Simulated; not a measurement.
## Te2Mo: the effect of functional

Te2Mo, a slab with vacuum:

```
Te Mo
1.0
     3.51212    0.00000    0.00000
    -1.75606    3.04158    0.00000
     0.00000    0.00000   17.28722
Te Mo
2 1
Direct
  0.33333 0.66667 0.10214
  0.33333 0.66667 0.89786
  0.00000 0.00000 0.00000
```

The cell isn't the ideal one: volume scaled by 0.96.

Alike in all runs:

* Program: an electronic-structure code
* Task: single point
* Potentials or basis: all-electron LAPW, scalar-relativistic
* Cutoff: 247 eV (chosen from the basis error)
* Basis error allowed: 0.002 eV/atom
* k mesh: 9 × 9 × 2
* Occupations: fermi-dirac, width 0.05 eV
* Spin: no spin polarisation

| functional | gap on the mesh (eV) | largest force (eV/Å) |
| --- | --- | --- |
| LDA | 1.11 | 0.18 |
| PBEsol | 1.12 | 0.43 |
| r2SCAN | ? | ? |

Q: What does the run with functional r2SCAN give?

A: gap on the mesh 1.20 eV; largest force 0.62 eV/Å.

Caveats: spin-orbit coupling is left out, which moves the levels of the heavy elements.

A k mesh can miss the band edges.

Wall times with 3 atoms in the input: LDA single point, 31 s on 2 threads of Arm Neoverse V2; r2SCAN single point, 36 s on 2 threads of Arm Neoverse V2; PBEsol single point, 48 s on 2 threads of Arm Neoverse V1. This isn't a like-for-like benchmark. The hosts were shared, so the times are rough. The program was a development build.
